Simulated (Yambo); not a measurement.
# AlP (F-43m) in Yambo: a series of runs

Runs on AlP. Level: PBEsol. Tasks: optical spectrum by the Bethe-Salpeter equation, G0W0 quasiparticle levels, optical spectrum.

Everything below comes from runs of Yambo 5.3.0. Logs are shortened: lines on timing, memory, paths and dates and some standing lists are left out, and cuts for length are marked.

## 1. The undisturbed crystal

The structure is cubic, space group F-43m (No. 216). The conventional cell has a = 5.451 Å, b = 5.451 Å, c = 5.451 Å, α = 90.00°, β = 90.00°, γ = 90.00°. P (site symmetry -43m) has 4 Al at 2.36 Å as nearest neighbours. Al (site symmetry -43m) has 4 P at 2.36 Å as nearest neighbours.

## 2. Optical spectrum by the Bethe-Salpeter equation, PBEsol (cell squeezed)

The input, bse2.in:

```
optics
bse
bss
rim_cut
em1s
RandQpts= 1000000
RandGvec= 50 RL
Chimod= "HARTREE"
% BndsRnXs
 1 | 29 |
%
NGsBlkXs= 5 Ry
% LongDrXs
 1 | 0 | 0 |
%
BSKmod= "SEX"
BSEmod= "retarded"
BSSmod= "d"
% BSEQptR
 1 | 1 |
%
% BSEBands
 3 | 6 |
%
BSENGexx= 20 Ry
BSENGBlk= 5 Ry
% BEnRange
 0 | 20 | eV
%
% BDmRange
 0.1 | 0.1 | eV
%
BEnSteps= 200
% BLongDir
 1 | 0 | 0 |
%
BSEprop= "abs"
WRbsWF
% KfnQP_E
 1.01 | 1.0 | 1.0 |
%
```

The input, scf.in:

```
&CONTROL
  calculation = 'scf'
  prefix = 'pwscf'
  outdir = './tmp'
  pseudo_dir = './pseudo'
/
&SYSTEM
  ibrav = 0
  nat = 2
  ntyp = 2
  ecutwfc = 44
  nbnd = 9
  occupations = 'smearing'
  smearing = 'fd'
  degauss = 0.00367493
  force_symmorphic = .true.
/
&ELECTRONS
  conv_thr = 4d-10
  electron_maxstep = 120
  mixing_beta = 0.5
/
ATOMIC_SPECIES
P     30.9738 P.upf
Al    26.9815 Al.upf
CELL_PARAMETERS angstrom
   0.0000000000    2.6118029641    2.6118029641
   2.6118029641    0.0000000000    2.6118029641
   2.6118029641    2.6118029641    0.0000000000
ATOMIC_POSITIONS crystal
P      0.7500000000    0.7500000000    0.7500000000
Al     0.0000000000    0.0000000000    0.0000000000
K_POINTS automatic
8 8 8 0 0 0
```

The input, nscf.in:

```
&CONTROL
  calculation = 'nscf'
  prefix = 'pwscf'
  outdir = './tmp'
  pseudo_dir = './pseudo'
/
&SYSTEM
  ibrav = 0
  nat = 2
  ntyp = 2
  ecutwfc = 44
  nbnd = 124
  occupations = 'fixed'
  force_symmorphic = .true.
/
&ELECTRONS
  conv_thr = 1d-08
  diago_full_acc = .true.
  diago_thr_init = 1d-06
/
ATOMIC_SPECIES
P     30.9738 P.upf
Al    26.9815 Al.upf
CELL_PARAMETERS angstrom
   0.0000000000    2.6118029641    2.6118029641
   2.6118029641    0.0000000000    2.6118029641
   2.6118029641    2.6118029641    0.0000000000
ATOMIC_POSITIONS crystal
P      0.7500000000    0.7500000000    0.7500000000
Al     0.0000000000    0.0000000000    0.0000000000
K_POINTS automatic
6 6 6 0 0 0
```

Potentials or basis: PseudoDojo 0.4.1 SR PBEsol standard.

On the command line:

```
$ OMP_NUM_THREADS=1 pw.x -in scf.in > scf.out
$ OMP_NUM_THREADS=1 pw.x -in nscf.in > nscf.out
$ cd tmp/pwscf.save; p2y; mv SAVE ../..; cd ../..
$ OMP_NUM_THREADS=1 yambo
$ mkdir -p bse2; ln -s $PWD/g0w00/ndb.RIM bse2/
$ OMP_NUM_THREADS=1 yambo -F bse2.in -J bse2 -C bse2_out
$ OMP_NUM_THREADS=1 ypp -J bse2 -C bse2_out -e s -b 1
```

Yambo's report:

```text
[... sections 02.01 to 02.04 as in the set-up run ...]

  [02.05] Energies & Occupations
  ==============================

  [X] === General ===
  [X] Electronic Temperature                        :  0.000000  0.000000 [eV K]
  [X] Bosonic    Temperature                        :  0.000000  0.000000 [eV K]
  [X] Finite Temperature mode                       : no
  [X] El. density                                   :  0.22451E+24 [cm-3]
  [X] Fermi Level                                   :  6.331435 [eV]

  [X] === Gaps and Widths ===
  [X] Conduction Band Min                           :  1.144153 [eV]
  [X] Valence Band Max                              :  0.000000 [eV]
  [X] Filled Bands                                  :   4
  [X] Empty Bands                                   :    5  124
  [X] Direct Gap                                    :  3.558086 [eV]
  [X] Direct Gap localized at k                     :  13
  [X] Indirect Gap                                  :  1.144153 [eV]
  [X] Indirect Gap between kpts                     :   1  13
  [X] Last valence band width                       :  3.151890 [eV]
  [X] 1st conduction band width                     :  3.633621 [eV]

 [03] Transferred momenta grid and indexing
 ==========================================

 [BZ sampling] Q-grid is User defined and/or read from the database

 IBZ Q-points                                      :  16
 BZ  Q-points                                      :  216

 K/Q-points units:
 rlu = crystal or reduced units; cc = cartesian coordinates; iku = interal k-units

 Q [ 1]         [rlu]:  0.000000  0.000000  0.000000
 Q [ 2]         [rlu]:  0.47893E-17  0.47893E-17  0.16667
 Q [ 3]         [rlu]:  0.95787E-17  0.95787E-17  0.33333
 Q [ 4]         [rlu]: -0.63963E-16 -0.63963E-16 -0.50000
 Q [ 5]         [rlu]:  0.54484E-17  0.16667      0.16667
 Q [ 6]         [rlu]:  0.18667E-16  0.16667      0.33333
 Q [ 7]         [rlu]:  0.37334E-16  0.16667      0.50000
 Q [ 8]         [rlu]: -0.84521E-17  0.16667     -0.33333
 Q [ 9]         [rlu]: -0.95787E-17  0.16667     -0.16667
 Q [10]         [rlu]:  0.10897E-16  0.33333      0.33333
 Q [11]         [rlu]:  0.14686E-16  0.33333      0.50000
 Q [12]         [rlu]:  0.24448E-16  0.33333     -0.33333
 Q [13]         [rlu]: -0.16345E-16 -0.50000     -0.50000
 Q [14]         [rlu]:  0.166667  0.333333  0.500000
 Q [15]         [rlu]:  0.166667  0.333333 -0.333333
 Q [16]         [rlu]:  0.166667 -0.500000 -0.333333

  [03.01] X + BSE indexes
  =======================

   [03.01.01] Sigma indexes
   ========================

   [WR./SAVE//ndb.kindx]-----------------------------------------------------------
[... 203 lines left out ...]
    ==============================

    [WR./bse2//ndb.BS_Q1_CPU_0]-----------------------------------------------------
     Brillouin Zone Q/K grids (IBZ/BZ)                :   16  216   16  216
     RL vectors                                       :  1639 [WF]
     Coulomb cutoff potential                         : none
     Parallel CPUs
     Parallel Roles
     Fragmentation                                    : no
     BS kernel          wavefunctions                 : Perdew, Burke & Ernzerhof SOL(X)+Perdew, Burke & Ernzerhof SOL(C)
     Static diel. fun.  energies                      : Perdew, Burke & Ernzerhof SOL(X)+Perdew, Burke & Ernzerhof SOL(C)
     wavefunctions                                    : Perdew, Burke & Ernzerhof SOL(X)+Perdew, Burke & Ernzerhof SOL(C)
     [K] Identifier                                   :   8896
     [K] Dimension                                    :   864
     [K] Bands                                        :   3   6
     [K] Exchange                                     : yes [res]
     [K] Correlation                                  : yes [res]
     [K] Kernel`s coupling                            : no
     [K] Exchange                                     : no [cpl]
     [K] Correlation                                  : no [cpl]
     [K] W interaction is bare                        : no
     [K] ALDA kernel in R-space                       : no
     [K] RL vectors                                   :   387 [exchange]
     [K] RL vectors                                   :   65 [correlation]
     [K] E/h energy range                             : -1.000000 -1.000000 [eV]
     [K] Coupling range                               :  100.0000  100.0000 [o/o]
     [W] Interaction is diagonal                      : no
     [W] Matrix size                                  :   65
     [W] Bands                                        :   1  29
     [W] e/h energy range                             : -1.000000 -1.000000 [eV]
     [W] Poles                                        :  100.0000 [o/o]
     [W] RL vectors in the sum                        :  1639
     [W] [r,Vnl] included                             : yes
     [W] Field direction                              :  0.100000E-4   0.00000      0.00000
     [W] Coulomb Cutoff                               : none
     [W] Hxc Kernel                                   : HARTREE
     [RIM] RL components                              :   51 [col]
     [RIM] Random points                              :  1000000 [col]
     [SOC] Perturbative SOC                           : no
     [K] Kernel long-range exchange                   : BAR

    [08.01.05.03] Wave-Function Phases
    ==================================

    [BSE] WF phases found       :  64.19271 [o/o]

   [08.01.06] BSE solver(s) @q1
   ============================

   [08.01.07] Diago Solver @q1
   ===========================

   [WR./bse2//ndb.BS_diago_Q1]-----------------------------------------------------
    BS kernel          energies                      : Perdew, Burke & Ernzerhof SOL(X)+Perdew, Burke & Ernzerhof SOL(C)+ user defined corrections @E
    [K] Identifier                                   :   8896
    [K] Dimension                                    :   864
    [K] Bands                                        :   3   6
    [K] Exchange                                     : yes [res]
    [K] Correlation                                  : yes [res]
    [K] Kernel`s coupling                            : no
    [K] Exchange                                     : no [cpl]
    [K] Correlation                                  : no [cpl]
    [K] W interaction is bare                        : no
    [K] ALDA kernel in R-space                       : no
    [K] RL vectors                                   :   387 [exchange]
    [K] RL vectors                                   :   65 [correlation]
    [K] E/h energy range                             : -1.000000 -1.000000 [eV]
    [K] Coupling range                               :  100.0000  100.0000 [o/o]
    [W] Interaction is diagonal                      : no
    [W] Matrix size                                  :   65
    [W] Bands                                        :   1  29
    [W] e/h energy range                             : -1.000000 -1.000000 [eV]
    [W] Poles                                        :  100.0000 [o/o]
    [W] RL vectors in the sum                        :  1639
    [W] [r,Vnl] included                             : yes
    [W] Field direction                              :  0.100000E-4   0.00000      0.00000
    [W] Coulomb Cutoff                               : none
    [W] Hxc Kernel                                   : HARTREE
    [RIM] RL components                              :   51 [col]
    [RIM] Random points                              :  1000000 [col]
    [SOC] Perturbative SOC                           : no
    [K] Kernel long-range exchange                   : BAR
    [BSS] Eigenstates included                       : yes
    [BSS] Field direction                            :  0.100000E-4   0.00000      0.00000
    [BSS] Eigenstates computed                       :   864
    [BSS] Number of BSE matrices                     :  1
```

o-bse2.exc_qpt1_E_sorted:

```text
# [K] Identifier                                  :   8896
# [K] Dimension                                   :   864
# [K] Bands                                       :   3   6
# [K] Exchange                                    : yes [res]
# [K] Correlation                                 : yes [res]
# [K] Kernel`s coupling                           : no
# [K] Exchange                                    : no [cpl]
# [K] Correlation                                 : no [cpl]
[... 28 lines left out ...]
#
     4.34817363        0.142302976E-6      1.00000000
     4.34851995        0.327578435E-5      2.00000000
     4.34884193        0.200854063E-6      3.00000000
     4.35562207        0.264548967E-2      4.00000000
     4.35600840        0.400752043         5.00000000
     4.35639378        0.590057276E-2      6.00000000
[... 35 lines left out ...]
     4.93092014        0.423087567E-7      42.0000000
     4.93092482        0.702288386E-7      43.0000000
[... 823 further lines ...]
```

Wall time 58 s (1 thread of Intel Xeon Platinum 8488C (Sapphire Rapids), shared host); peak memory 0.27 GiB.

What came out:

| Item | Value |
| --- | --- |
| Band gap on the k mesh, mean-field level | 1.14 eV, indirect (least direct gap 3.56 eV) |
| Exciton binding energy | 0.22 eV |
| Lowest exciton energy | 4.35 eV |
| Lowest bright exciton energy | 4.36 eV |

Dielectric function (along the field direction of the input):
```csv
energy (eV),real part,imaginary part
0.30,8.02,0.02
0.90,8.22,0.05
1.61,8.77,0.11
2.31,9.84,0.21
3.02,11.94,0.43
3.62,15.91,1.04
4.32,31.30,15.50
5.03,-10.01,21.86
5.73,-14.83,9.09
6.33,-5.39,6.28
7.04,-3.65,4.03
7.74,-5.13,3.34
8.44,-5.82,3.81
9.05,-4.25,0.64
9.75,-2.66,0.20
10.45,-1.79,0.09
11.16,-1.26,0.07
11.76,-0.99,0.07
12.46,-0.68,0.04
13.17,-0.45,0.03
13.87,-0.27,0.02
14.47,-0.14,0.02
15.18,-0.02,0.02
15.88,0.08,0.01
16.58,0.17,0.01
17.19,0.24,0.01
17.89,0.30,0.01
18.59,0.36,0.01
19.30,0.41,0.01
20.00,0.45,0.01
```

Lowest exciton energies (eV): 4.35, 4.35, 4.35, 4.36, 4.36, 4.36, 4.72, 4.72

Excitons:
```csv
energy (eV),strength (relative to the strongest)
4.348,1.4e-07
4.349,3.3e-06
4.349,2e-07
4.356,0.0026
4.356,0.4
4.356,0.0059
4.716,0.69
4.716,0.24
4.718,1
4.720,0.0018
4.720,5.5e-05
4.720,0.00047
```

Caveat: the scissor is the correction of the direct gap in an earlier G0W0 run on the same states; exciton energies and binding change strongly with the k mesh and aren't converged on this one; spectra need much finer meshes, so this one isn't converged. A k mesh can miss the band edges.

## 3. G0W0 quasiparticle levels, PBEsol (cell squeezed)

The input, g0w00.in:

```
gw0
dyson
el_el_corr
rim_cut
HF_and_locXC
ppa
em1d
RandQpts= 1000000
RandGvec= 50 RL
EXXRLvcs= 44 Ry
VXCRLvcs= 44 Ry
Chimod= "HARTREE"
% BndsRnXp
 1 | 124 |
%
NGsBlkXp= 6 Ry
% LongDrXp
 1 | 1 | 1 |
%
PPAPntXp= 27.21138 eV
% GbndRnge
 1 | 124 |
%
GTermKind= "BG"
DysSolver= "n"
ExtendOut
% QPkrange
 1 | 1 | 3 | 6 |
 13 | 13 | 3 | 6 |
%
```

scf.in: that of step 2 with these lines changed.

```diff
@@ -26,5 +26,5 @@
 CELL_PARAMETERS angstrom
-   0.0000000000    2.6118029641    2.6118029641
-   2.6118029641    0.0000000000    2.6118029641
-   2.6118029641    2.6118029641    0.0000000000
+   0.0000000000    2.6507908459    2.6507908459
+   2.6507908459    0.0000000000    2.6507908459
+   2.6507908459    2.6507908459    0.0000000000
 ATOMIC_POSITIONS crystal
```

nscf.in: that of step 2 with these lines changed.

```diff
@@ -24,5 +24,5 @@
 CELL_PARAMETERS angstrom
-   0.0000000000    2.6118029641    2.6118029641
-   2.6118029641    0.0000000000    2.6118029641
-   2.6118029641    2.6118029641    0.0000000000
+   0.0000000000    2.6507908459    2.6507908459
+   2.6507908459    0.0000000000    2.6507908459
+   2.6507908459    2.6507908459    0.0000000000
 ATOMIC_POSITIONS crystal
```

Potentials or basis: PseudoDojo 0.4.1 SR PBEsol standard.

On the command line:

```
$ OMP_NUM_THREADS=1 pw.x -in scf.in > scf.out
$ OMP_NUM_THREADS=1 pw.x -in nscf.in > nscf.out
$ cd tmp/pwscf.save; p2y; mv SAVE ../..; cd ../..
$ OMP_NUM_THREADS=1 yambo
$ OMP_NUM_THREADS=1 yambo -F g0w00.in -J g0w00 -C g0w00_out
```

Yambo's report:

```text
[... sections 02.01 to 02.04 as in the set-up run ...]

  [02.05] Energies & Occupations
  ==============================

  [X] === General ===
  [X] Electronic Temperature                        :  0.000000  0.000000 [eV K]
  [X] Bosonic    Temperature                        :  0.000000  0.000000 [eV K]
  [X] Finite Temperature mode                       : no
  [X] El. density                                   :  0.21475E+24 [cm-3]
  [X] Fermi Level                                   :  5.859384 [eV]

  [X] === Gaps and Widths ===
  [X] Conduction Band Min                           :  1.248903 [eV]
  [X] Valence Band Max                              :  0.000000 [eV]
  [X] Filled Bands                                  :   4
  [X] Empty Bands                                   :    5  124
  [X] Direct Gap                                    :  3.563907 [eV]
  [X] Direct Gap localized at k                     :  13
  [X] Indirect Gap                                  :  1.248903 [eV]
  [X] Indirect Gap between kpts                     :   1  13
  [X] Last valence band width                       :  2.999001 [eV]
  [X] 1st conduction band width                     :  3.378380 [eV]

 [03] Transferred momenta grid and indexing
 ==========================================

 IBZ Q-points                                      :  16
[... 290 lines left out ...]
   B=6 Eo=  2.32 E=  2.54 E-Eo=  0.22 Re(Z)=0.80 Im(Z)=-0.146804E-2 nlXC= -5.29751 lXC= -9.32343 So= -3.75336

  [WR./g0w00//ndb.QP]-------------------------------------------------------------
   Lattice constants                                :  5.009269  5.009269  5.009269
   Coulomb cutoff potential                         : none
   Electronic Temperature                           :  0.000000 [K]
   Bosonic    Temperature                           :  0.000000 [K]
   Green`s function   energies                      : Perdew, Burke & Ernzerhof SOL(X)+Perdew, Burke & Ernzerhof SOL(C)
   wavefunctions                                    : Perdew, Burke & Ernzerhof SOL(X)+Perdew, Burke & Ernzerhof SOL(C)
   PPA    diel. fun.  energies                      : Perdew, Burke & Ernzerhof SOL(X)+Perdew, Burke & Ernzerhof SOL(C)
   wavefunctions                                    : Perdew, Burke & Ernzerhof SOL(X)+Perdew, Burke & Ernzerhof SOL(C)
   QP tot states                                    :   8
   GW solver                                        : Newton
   GW approximation                                 : PPA
   PPA imaginary Energy                             :  27.21138 ev
   RIM G`s                                          :   51
   RIM random pts                                   :  1000000
   dS/dw steps                                      :  2
   dS/dw step                                       :  0.100000 ev
   X G`s                                            :   65 used
   X G`s                                            :   65 disk
   X bands                                          :    1  124
   X poles                                          :  100.0000 o/o
   X e/h E range                                    : -1.000000 -1.000000 ev
   X Hxc Kernel                                     : HARTREE
   X BZ energy Double Grid                          : no
   X Optical Averaged directions                    : none
   Sc/G bands                                       :    1  124
   Sc/G damping                                     :  0.100000 ev
   Sc bands terminator                              : yes
   Sc terminator kind                               : BG
   Sc Terminator pole                               :  40.81708
   Sx RL components                                 :  1291

   QP @ state[ 1 ] K range                          :  1  1
   QP @ state[ 1 ] b range                          :   3   6
   QP @ state[ 2 ] K range                          :  13  13
   QP @ state[ 2 ] b range                          :   3   6
   GF energies kind                                 : Perdew, Burke & Ernzerhof SOL(X)+Perdew, Burke & Ernzerhof SOL(C)
   GF WF`s kind                                     : Perdew, Burke & Ernzerhof SOL(X)+Perdew, Burke & Ernzerhof SOL(C)
   Xs energies kind                                 : Perdew, Burke & Ernzerhof SOL(X)+Perdew, Burke & Ernzerhof SOL(C)
   Xs WF`s kind                                     : Perdew, Burke & Ernzerhof SOL(X)+Perdew, Burke & Ernzerhof SOL(C)
```

Run time: 4 min. Hardware: 1 thread of Intel Xeon Platinum 8488C (Sapphire Rapids), shared host; peak memory 0.42 GiB.

What came out:

| Property | Result |
| --- | --- |
| Band gap on the k mesh, mean-field level | 1.25 eV, indirect (least direct gap 3.56 eV) |
| Quasiparticle gap | 2.13 eV |
| Least direct quasiparticle gap | 4.56 eV |
| Quasiparticle gap at Γ | 4.91 eV |
| Band gap of the same states before the correction | 1.25 eV |

Quasiparticle terms (eV):
```tsv
k point	band	Kohn-Sham level	Vxc	Σx	Σc	Z	result
(0.000, 0.000, 0.000)	3	0.00	-11.99	-14.19	1.22	0.78	-0.76
(0.000, 0.000, 0.000)	4	0.00	-11.99	-14.19	1.22	0.78	-0.76
(0.000, 0.000, 0.000)	5	3.92	-10.25	-5.61	-4.36	0.79	4.15
(0.000, 0.000, 0.000)	6	4.62	-9.85	-5.25	-4.32	0.79	4.83
(0.000, -0.500, -0.500)	3	-2.32	-11.11	-14.23	1.98	0.77	-3.19
(0.000, -0.500, -0.500)	4	-2.32	-11.11	-14.23	1.98	0.77	-3.19
(0.000, -0.500, -0.500)	5	1.25	-8.74	-4.99	-3.60	0.80	1.37
(0.000, -0.500, -0.500)	6	2.32	-9.32	-5.30	-3.75	0.80	2.54
```

Caveat: this version prints the column dSc/dw multiplied by 27.2; the terminator is approximate in this version, by hundredths of an eV. A k mesh can miss the band edges.

[end of part 1 of 2]
